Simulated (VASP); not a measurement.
# Zn15O16 (a cell with a defect) in VASP: further runs, part 2 of 2

VASP 6.6.1. Earlier steps stand in the parts before.

## 3. Single point, PBEsol, collinear spin, ferromagnetic start

INCAR reads:

```
  ALGO = Normal
  EDIFF = 1E-5
  ENCUT = 450
  GGA = PS
  ISIF = 2
  ISMEAR = 0
  ISPIN = 2
  KPAR = 4
  LASPH = True
  LCHARG = False
  LORBIT = 11
  LREAL = Auto
  LWAVE = False
  MAGMOM = 0 0 0 0 0 0 0 0 0 0 0 0 0 0 0 0.1 0 0 0 0 0 0 0 0 0.1 0 0.1 0 0.1 0 0
  NELM = 120
  PREC = Accurate
  SIGMA = 0.03
```

KPOINTS reads:

```
k-points
0
Gamma
  3 3 2
```

POSCAR reads:

```
Zn15O16
1.0
    6.4988000000      0.0000000000      0.0000000000
   -3.2494000000      5.6281258941      0.0000000000
    0.0000000000      0.0000000000     10.4076000000
Zn O
15 16
Direct
    0.1666666667      0.3333333333      0.5000000000
    0.1666666667      0.8333333333      0.0000000000
    0.1666666667      0.8333333333      0.5000000000
    0.6666666667      0.3333333333      0.0000000000
    0.6666666667      0.3333333333      0.5000000000
    0.6666666667      0.8333333333      0.0000000000
    0.6666666667      0.8333333333      0.5000000000
    0.3333333333      0.1666666667      0.2500000000
    0.3333333333      0.1666666667      0.7500000000
    0.3333333333      0.6666666667      0.2500000000
    0.3333333333      0.6666666667      0.7500000000
    0.8333333333      0.1666666667      0.2500000000
    0.8333333333      0.1666666667      0.7500000000
    0.8333333333      0.6666666667      0.2500000000
    0.8333333333      0.6666666667      0.7500000000
    0.1666666667      0.3333333333      0.1910500000
    0.1666666667      0.3333333333      0.6910500000
    0.1666666667      0.8333333333      0.1910500000
    0.1666666667      0.8333333333      0.6910500000
    0.6666666667      0.3333333333      0.1910500000
    0.6666666667      0.3333333333      0.6910500000
    0.6666666667      0.8333333333      0.1910500000
    0.6666666667      0.8333333333      0.6910500000
    0.3333333333      0.1666666667      0.4410500000
    0.3333333333      0.1666666667      0.9410500000
    0.3333333333      0.6666666667      0.4410500000
    0.3333333333      0.6666666667      0.9410500000
    0.8333333333      0.1666666667      0.4410500000
    0.8333333333      0.1666666667      0.9410500000
    0.8333333333      0.6666666667      0.4410500000
    0.8333333333      0.6666666667      0.9410500000
```

Potentials or basis: VASP PAW PBE potentials, release 64 (Zn, O).

Launch:

```
$ cat potpaw_PBE.64/Zn/POTCAR potpaw_PBE.64/O/POTCAR > POTCAR
$ mpirun -np 4 vasp_std > vasp.out
```

OUTCAR:

```text
EDIFF = 1E-5
   ENCUT = 450
   GGA = PS
   ISIF = 2
   ISMEAR = 0
   ISPIN = 2
   LASPH = True
   LORBIT = 11
   LREAL = Auto
   NELM = 120
   PREC = Accurate

 ion  position               nearest neighbor table
   1  0.167  0.333  0.500-  24 1.97  26 1.97  28 1.97  17 1.99
   2  0.167  0.833  0.000-  27 1.97  25 1.97  31 1.97  18 1.99
   3  0.167  0.833  0.500-  26 1.97  24 1.97  30 1.97  19 1.99
   4  0.667  0.333  0.000-  29 1.97  31 1.97  25 1.97  20 1.99
   5  0.667  0.333  0.500-  28 1.97  30 1.97  24 1.97  21 1.99
   6  0.667  0.833  0.000-  31 1.97  29 1.97  27 1.97  22 1.99
   7  0.667  0.833  0.500-  30 1.97  28 1.97  26 1.97  23 1.99
   8  0.333  0.167  0.250-  16 1.97  18 1.97  20 1.97  24 1.99
   9  0.333  0.167  0.750-  17 1.97  19 1.97  21 1.97  25 1.99
  10  0.333  0.667  0.250-  18 1.97  16 1.97  22 1.97  26 1.99
  11  0.333  0.667  0.750-  19 1.97  17 1.97  23 1.97  27 1.99
  12  0.833  0.167  0.250-  20 1.97  22 1.97  16 1.97  28 1.99
  13  0.833  0.167  0.750-  21 1.97  23 1.97  17 1.97  29 1.99
  14  0.833  0.667  0.250-  22 1.97  20 1.97  18 1.97  30 1.99
  15  0.833  0.667  0.750-  23 1.97  21 1.97  19 1.97  31 1.99
  16  0.167  0.333  0.191-   8 1.97  10 1.97  12 1.97
  17  0.167  0.333  0.691-   9 1.97  11 1.97  13 1.97   1 1.99
  18  0.167  0.833  0.191-  10 1.97   8 1.97  14 1.97   2 1.99
  19  0.167  0.833  0.691-  11 1.97   9 1.97  15 1.97   3 1.99
  20  0.667  0.333  0.191-  12 1.97  14 1.97   8 1.97   4 1.99
  21  0.667  0.333  0.691-  13 1.97  15 1.97   9 1.97   5 1.99
  22  0.667  0.833  0.191-  14 1.97  12 1.97  10 1.97   6 1.99
  23  0.667  0.833  0.691-  15 1.97  13 1.97  11 1.97   7 1.99
  24  0.333  0.167  0.441-   1 1.97   3 1.97   5 1.97   8 1.99
  25  0.333  0.167  0.941-   2 1.97   4 1.97   9 1.99
  26  0.333  0.667  0.441-   3 1.97   1 1.97   7 1.97  10 1.99
  27  0.333  0.667  0.941-   2 1.97   6 1.97  11 1.99
  28  0.833  0.167  0.441-   5 1.97   7 1.97   1 1.97  12 1.99
  29  0.833  0.167  0.941-   4 1.97   6 1.97  13 1.99
  30  0.833  0.667  0.441-   7 1.97   5 1.97   3 1.97  14 1.99
  31  0.833  0.667  0.941-   6 1.97   4 1.97   2 1.97  15 1.99

  LATTYP: Found a hexagonal cell.
 ALAT       =     6.4988000000
[... 1170 lines left out ...]
 spin component 2

 k-point     1 :       0.0000    0.0000    0.0000
  band No.  band energies     occupation
      1     -17.4339      1.00000
      2     -17.0874      1.00000
      3     -16.9777      1.00000
      4     -16.7978      1.00000
      5     -16.7978      1.00000
      6     -16.7679      1.00000
[... 907 lines left out ...]
    149       7.2802      0.00000
    150       7.3071      0.00000
 [bands above 150 left out]

------------------------ aborting loop because EDIFF is reached ----------------------------------------

  FORCE on cell =-STRESS in cart. coord.  units (eV):
  Direction    XX          YY          ZZ          XY          YZ          ZX
  --------------------------------------------------------------------------------------
  -------------------------------------------------------------------------------------
  Total      -10.7416530    -10.7416530     -7.8584174      0.0000000      0.0000000     -0.0000000
  in kB      -45.2099610    -45.2099610    -33.0748670      0.0000000      0.0000000     -0.0000000
  external PRESSURE =     -41.1649296 kB  Pullay stress =       0.0000000 kB

 VOLUME and BASIS-vectors are now :
 -----------------------------------------------------------------------------
  energy-cutoff  :      450.00
  volume of cell :      380.67
      direct lattice vectors                 reciprocal lattice vectors
     6.498800000  0.000000000  0.000000000     0.153874561  0.088839519  0.000000000
    -3.249400000  5.628125894  0.000000000     0.000000000  0.177679039  0.000000000
     0.000000000  0.000000000 10.407600000     0.000000000  0.000000000  0.096083631

 POSITION                                       TOTAL-FORCE (eV/Angst)
 -----------------------------------------------------------------------------------
      0.00000      1.87604      5.20380        -0.000000     -0.000000     -0.012661
     -1.62470      4.69010      0.00000         0.394241      0.227615     -0.259551
     -1.62470      4.69010      5.20380         0.011988      0.006922      0.036681
      3.24940      1.87604      0.00000        -0.000000     -0.455231     -0.259551
      3.24940      1.87604      5.20380        -0.000000     -0.013843      0.036681
      1.62470      4.69010      0.00000        -0.394241      0.227615     -0.259551
[... 23 lines left out ...]
      3.24940      3.75208      4.59027        -0.000000     -0.000000     -0.011317
      3.24940      3.75208      9.79407        -0.000000     -0.000000      0.047044
 -----------------------------------------------------------------------------------
    total drift:                               -0.000009      0.000009     -0.004943

  FREE ENERGIE OF THE ION-ELECTRON SYSTEM (eV)
  ---------------------------------------------------
  free  energy   TOTEN  =      -147.8100230914 eV

  energy  without entropy=     -147.7988292259  energy(sigma->0) =     -147.80442616

 total charge

# of ion       s       p       d       tot
------------------------------------------
    1        0.463   0.494   9.898  10.855
    2        0.468   0.494   9.863  10.825
    3        0.464   0.496   9.898  10.858
    4        0.468   0.494   9.863  10.825
    5        0.464   0.496   9.898  10.858
    6        0.468   0.494   9.863  10.825
[... 23 lines left out ...]
   30        1.555   3.439   0.000   4.993
   31        1.557   3.428   0.000   4.985
--------------------------------------------------
tot         31.940  61.931 148.271 242.142

 magnetization (x)

# of ion       s       p       d       tot
------------------------------------------
    1        0.000  -0.000  -0.000  -0.000
    2        0.000  -0.000  -0.001  -0.001
    3        0.000  -0.000  -0.000  -0.000
    4        0.000  -0.000  -0.001  -0.001
    5        0.000  -0.000  -0.000  -0.000
    6        0.000  -0.000  -0.001  -0.001
[... 23 lines left out ...]
   30        0.000  -0.000   0.000  -0.000
   31       -0.000  -0.000   0.000  -0.000
--------------------------------------------------
tot          0.000  -0.019  -0.004  -0.023
```

OSZICAR:

```text
N       E                     dE             d eps       ncg     rms          rms(c)
DAV:   1     0.353073333103E+04    0.35307E+04   -0.11114E+05  3960   0.218E+03
DAV:   2     0.648245331817E+03   -0.28825E+04   -0.27326E+04  3960   0.602E+02
DAV:   3    -0.847103362083E+02   -0.73296E+03   -0.70362E+03  4156   0.252E+02
DAV:   4    -0.167909615931E+03   -0.83199E+02   -0.81422E+02  4448   0.907E+01
[... 18 lines left out ...]
DAV:  23    -0.147810217190E+03    0.28547E-02   -0.63546E-03  5160   0.152E+00    0.375E-01
DAV:  24    -0.147809956880E+03    0.26031E-03   -0.40527E-03  5880   0.358E-01    0.221E-01
DAV:  25    -0.147810028296E+03   -0.71416E-04   -0.59842E-04  4280   0.942E-02    0.225E-01
DAV:  26    -0.147810023091E+03    0.52047E-05   -0.34173E-06  2312   0.129E-02
   1 F= -.14781002E+03 E0= -.14780443E+03  d E =-.111939E-01  mag=    -0.0105
```

stdout:

```text
POSCAR found type information on POSCAR ZnO
 POSCAR found :  2 types and      31 ions
 scaLAPACK will be used
 -----------------------------------------------------------------------------
|                                                                             |
|                                                                             |
|     You enforced a specific xc type in the INCAR file but a different       |
|     I HOPE YOU KNOW WHAT YOU ARE DOING!                                     |
|                                                                             |
 -----------------------------------------------------------------------------

 LDA part: xc-table for (Slater+PW92), standard interpolation
 POSCAR, INCAR and KPOINTS ok, starting setup
 FFT: planning ... GRIDC
 FFT: planning ... GRID_SOFT
 FFT: planning ... GRID
 WAVECAR not read
 entering main loop
```

Run time: 6.5 min. Hardware: 4 MPI ranks of Intel Xeon 6975P-C (Granite Rapids), shared host; peak memory 0.77 GiB.

Results:

```yaml
Free_energy: -147.8100 eV
Largest_force: 1.004 eV/Å
Band_gap_on_the_k_mesh: none (metal or under the smearing width)
Net_moment: -0.01 μB per cell
Valence_electrons_inside_the_program's_atomic_spheres: Zn 10.86, 10.82, 10.84, 10.85; O 4.92, 4.99, 4.90
```

Forces on the atoms (eV/Å):
```
Zn   0.000  0.000 -0.013
Zn   0.394  0.228 -0.260
Zn   0.012  0.007  0.037
Zn   0.000 -0.455 -0.260
Zn   0.000 -0.014  0.037
Zn  -0.394  0.228 -0.260
Zn  -0.012  0.007  0.037
Zn  -0.609  0.352 -0.491
Zn  -0.211  0.122  0.791
Zn   0.000 -0.703 -0.491
Zn   0.000 -0.243  0.791
Zn   0.609  0.352 -0.491
Zn   0.211  0.122  0.791
Zn   0.000  0.000 -0.084
Zn   0.000  0.000  0.141
O    0.000  0.000  1.004
O    0.000  0.000 -0.390
O   -0.029 -0.017  0.088
O   -0.047 -0.027 -0.195
O    0.000  0.034  0.088
O    0.000  0.054 -0.195
O    0.029 -0.017  0.088
O    0.047 -0.027 -0.195
O    0.086 -0.050  0.086
O    0.798 -0.461 -0.287
O    0.000  0.100  0.086
O    0.000  0.922 -0.287
O   -0.086 -0.050  0.086
O   -0.798 -0.461 -0.287
O    0.000  0.000 -0.011
O    0.000  0.000  0.047
```

Levels at points of the mesh, in eV from the Fermi level:
Spin up:
| k point | band 135 | band 136 | band 137 | band 138 | band 139 | band 140 | band 141 | band 142 |
| --- | --- | --- | --- | --- | --- | --- | --- | --- |
| (0.00, 0.00, 0.00) | -0.09 | -0.09 | 0.11 | 0.19 | 0.19 | 1.09 | 3.57 | 3.82 |
| (0.00, 0.00, 0.50) | -0.31 | -0.01 | -0.01 | 0.16 | 0.16 | 1.99 | 2.37 | 4.75 |
Spin down:
```
           k point  band 136  band 137  band 138  band 139  band 140  band 141
(0.00, 0.00, 0.00)     -0.09      0.10      0.19      0.19      1.09      3.57
(0.00, 0.00, 0.50)     -0.01     -0.01      0.15      0.15      1.98      2.37
```

Caveat: the k mesh is coarse (spacing up to 0.37 Å⁻¹), so the values aren't converged; the cutoff is under 1.25 times the usual one of these potentials, so pressure, stress and relaxed cells hold a basis-set (Pulay) error; the PAW data sets were made with another functional, which shifts forces and pressure a little.

## 4. Single point, PBEsol

INCAR reads:

```
  ALGO = Normal
  EDIFF = 1E-5
  ENCUT = 450
  GGA = PS
  ISIF = 2
  ISMEAR = 0
  KPAR = 4
  LASPH = True
  LCHARG = False
  LORBIT = 11
  LREAL = Auto
  LWAVE = False
  NELM = 120
  PREC = Accurate
  SIGMA = 0.03
```

KPOINTS is that of step 3.

POSCAR is that of step 3.

Launch:

```
$ cat potpaw_PBE.64/Zn/POTCAR potpaw_PBE.64/O/POTCAR > POTCAR
$ mpirun -np 4 vasp_std > vasp.out
```

It took 3.7 min on 4 MPI ranks of Intel Xeon 6975P-C (Granite Rapids), shared host; peak memory 0.51 GiB.

It converged, with:

| Property | Result |
| --- | --- |
| Free energy | -147.8098 eV |
| Largest force | 1.000 eV/Å |
| Band gap on the k mesh | none (metal or under the smearing width) |
| Valence electrons inside the program's atomic spheres | Zn 10.86, 10.82, 10.84, 10.85; O 4.91, 4.99, 4.90 |

Forces in eV/Å, atoms in the order of the input:
```
Zn   0.000  0.000 -0.013
Zn   0.395  0.228 -0.261
Zn   0.012  0.007  0.038
Zn   0.000 -0.456 -0.261
Zn   0.000 -0.014  0.038
Zn  -0.395  0.228 -0.261
Zn  -0.012  0.007  0.038
Zn  -0.611  0.353 -0.489
Zn  -0.210  0.121  0.791
Zn   0.000 -0.705 -0.489
Zn   0.000 -0.242  0.791
Zn   0.611  0.353 -0.489
Zn   0.210  0.121  0.791
Zn   0.000  0.000 -0.084
Zn   0.000  0.000  0.140
O    0.000  0.000  1.000
O    0.000  0.000 -0.389
O   -0.027 -0.016  0.087
O   -0.047 -0.027 -0.194
O    0.000  0.032  0.087
O    0.000  0.055 -0.194
O    0.027 -0.016  0.087
O    0.047 -0.027 -0.194
O    0.087 -0.050  0.084
O    0.800 -0.462 -0.286
O    0.000  0.101  0.084
O    0.000  0.924 -0.286
O   -0.087 -0.050  0.084
O   -0.800 -0.462 -0.286
O    0.000  0.000 -0.012
O    0.000  0.000  0.048
```

Levels at points of the mesh, in eV from the Fermi level:
```tsv
k point	band 136	band 137	band 138	band 139	band 140	band 141
(0.00, 0.00, 0.00)	-0.09	0.11	0.19	0.19	1.09	3.57
(0.00, 0.00, 0.50)	-0.01	-0.01	0.16	0.16	1.99	2.37
```

Caveat: the k mesh is coarse (spacing up to 0.37 Å⁻¹), so the values aren't converged; the cutoff is under 1.25 times the usual one of these potentials, so pressure, stress and relaxed cells hold a basis-set (Pulay) error; the PAW data sets were made with another functional, which shifts forces and pressure a little.

## 5. Single point, PBEsol, collinear spin, ferromagnetic start

INCAR reads:

```
  ALGO = All
  EDIFF = 1E-5
  ENCUT = 450
  GGA = PS
  ISIF = 2
  ISMEAR = 0
  ISPIN = 2
  ISYM = 0
  KPAR = 4
  LASPH = True
  LCHARG = False
  LORBIT = 11
  LREAL = Auto
  LWAVE = False
  MAGMOM = 0 0 0 0 0 0 0 0 0 0 0 0 0 0 0 0.5 0 0 0 0 0 0 0 0 0.5 0 0.5 0 0.5 0 0
  NELM = 120
  PREC = Accurate
  SIGMA = 0.03
```

KPOINTS is that of step 4.

POSCAR is that of step 4.

Launch:

```
$ cat potpaw_PBE.64/Zn/POTCAR potpaw_PBE.64/O/POTCAR > POTCAR
$ mpirun -np 4 vasp_std > vasp.out
```

Run time: 7.8 min. Hardware: 4 MPI ranks of Intel Xeon 6975P-C (Granite Rapids), shared host; peak memory 1.8 GiB.

The run converged. Its results:

```yaml
Free_energy: -147.8981 eV
Largest_force: 0.979 eV/Å
Band_gap_on_the_k_mesh: none (metal or under the smearing width)
Net_moment: 1.75 μB per cell
Site_moments: Zn +0.00, +0.04, +0.01; O +0.21, +0.03, +0.01, +0.02, +0.31, +0.00 μB
Valence_electrons_inside_the_program's_atomic_spheres: Zn 10.86, 10.83, 10.85; O 4.91, 4.99, 4.89
```

Forces in eV/Å, atoms in the order of the input:
```
Zn   0.000  0.000  0.095
Zn   0.258  0.148 -0.209
Zn  -0.016 -0.009  0.068
Zn   0.000 -0.297 -0.209
Zn   0.000  0.018  0.068
Zn  -0.258  0.149 -0.209
Zn   0.016 -0.009  0.068
Zn  -0.468  0.270 -0.478
Zn  -0.229  0.132  0.685
Zn   0.000 -0.540 -0.478
Zn   0.000 -0.264  0.686
Zn   0.468  0.270 -0.478
Zn   0.229  0.132  0.686
Zn   0.000  0.000 -0.123
Zn   0.000  0.000  0.187
O    0.000  0.000  0.955
O    0.000  0.000 -0.379
O   -0.006 -0.004  0.113
O   -0.024 -0.014 -0.199
O    0.000  0.007  0.113
O    0.000  0.028 -0.199
O    0.006 -0.004  0.113
O    0.024 -0.014 -0.199
O    0.049 -0.028  0.013
O    0.821 -0.474 -0.245
O    0.000  0.057  0.013
O    0.000  0.948 -0.245
O   -0.049 -0.028  0.013
O   -0.821 -0.474 -0.245
O    0.000  0.000  0.006
O    0.000  0.000  0.011
```

Levels at points of the mesh, in eV from the Fermi level:
Spin up:
```
           k point  band 135  band 136  band 137  band 138  band 139  band 140  band 141  band 142  band 143  band 144
(0.00, 0.00, 0.00)     -0.27     -0.27     -0.05      0.04      0.04      1.04      3.52      3.77      5.42      5.65
(0.00, 0.00, 0.50)     -0.54     -0.12     -0.12     -0.02     -0.02      1.91      2.33      4.71      5.07      5.50
```
Spin down:
```
           k point  band 133  band 134  band 135  band 136  band 137  band 138  band 139  band 140  band 141  band 142
(0.00, 0.00, 0.00)     -0.30     -0.30     -0.04     -0.04      0.13      0.37      0.37      1.09      3.58      3.82
(0.00, 0.00, 0.50)     -0.33     -0.33     -0.31      0.00      0.00      0.35      0.35      2.00      2.38      4.74
```

Caveat: the k mesh is coarse (spacing up to 0.37 Å⁻¹), so the values aren't converged; the cutoff is under 1.25 times the usual one of these potentials, so pressure, stress and relaxed cells hold a basis-set (Pulay) error; the PAW data sets were made with another functional, which shifts forces and pressure a little.
